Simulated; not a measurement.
La₂Ti₂O₇, one structure, two calculations

Cell: a computed structure from the Materials Project (it need not be an observed phase), taken as it stands.

Space group Cmc2_1 (No. 36); a = 3.9137, b = 25.5973, c = 5.5697 Å.

| site | Wyckoff | site symmetry | x | y | z |
| --- | --- | --- | --- | --- | --- |
| La1 | 4a | m.. | 0.5000 | 0.2024 | 0.6622 |
| La3 | 4a | m.. | 0.5000 | 0.0528 | 0.2445 |
| Ti5 | 4a | m.. | 0.5000 | 0.6627 | 0.2035 |
| Ti7 | 4a | m.. | 0.5000 | 0.5603 | 0.7410 |
| O9 | 4a | m.. | 0.5000 | 0.7196 | 0.4185 |
| O11 | 4a | m.. | 0.5000 | 0.6169 | 0.5506 |
| O13 | 4a | m.. | 0.5000 | 0.1534 | 0.2432 |
| O15 | 4a | m.. | 0.5000 | 0.0493 | 0.7686 |
| O17 | 4a | m.. | 0.5000 | 0.5110 | 0.4762 |
| O19 | 4a | m.. | 0.5000 | 0.4079 | 0.5596 |
| O21 | 4a | m.. | 0.5000 | 0.2976 | 0.4364 |

One atom of each set is listed; the run and its k-mesh use a cell of 22 atoms with edges of 12.95, 12.95, 5.57 Å.

First run. All values are calculated (DFT, PBE, plane waves and PAW, scalar-relativistic, 420 eV cutoff, Γ-centred 5×5×4 k-points, Fermi–Dirac smearing 0.02 eV), not measured.

```tsv
site	V_zz (10²¹ V/m²)	η
La1	22.8	0.32
La3	18.05	0.09
Ti5	-3.24	0.07
Ti7	-2.43	0.22
O9	-0.50	0.21
O11	0.67	0.97
O13	2.16	0.57
O15	-1.98	0.80
O17	1.24	0.49
O19	1.83	0.62
O21	0.55	0.74
```

Second run. The same atoms and settings, except that the functional is r2SCAN and the cutoff is 500 eV.

Task: Given the first result, estimate the second.

Result: 

```tsv
site	V_zz	η	change of V_zz
La1	23.5	0.32	+0.74
La3	18.71	0.06	+0.66
Ti5	-3.28	0.14	-0.04
Ti7	-2.44	0.18	-0.01
O9	-0.50	0.80	0.00
O11	0.62	0.51	-0.05
O13	2.30	0.46	+0.14
O15	-1.99	0.97	-0.01
O17	1.47	0.38	+0.23
O19	1.92	0.48	+0.09
O21	0.41	0.05	-0.14
```

The largest change of V_zz is on La1, from 22.8 to 23.5. In per cent, |V_zz| changes by +3 to +4 on La, 0 to +1 on Ti, -25 to +18 on O (all sites that start above 0.5). Where |V_zz| stays above 0.1, η moves most on O21, from 0.74 to 0.05.

Without spin–orbit coupling (the program notes it for La) the gradients can shift by some per cent, and by up to a factor of two, as the program warns.
For the second run: The largest force is 0.3 eV/Å, so the atoms aren't at the calculated equilibrium and relaxing them would move these values.

Of two timed runs behind this (inputs of 22 atoms), the shorter took 3 min of wall time and the longer 6.2 min, on one thread of Arm Neoverse V2. Launch command: `dft run input.yaml --threads 1 --pin off --max-ram 2560MiB --backend cpu --events-out ev --progress --plain --runs-dir out`. The hosts were shared, and the program was a development build.
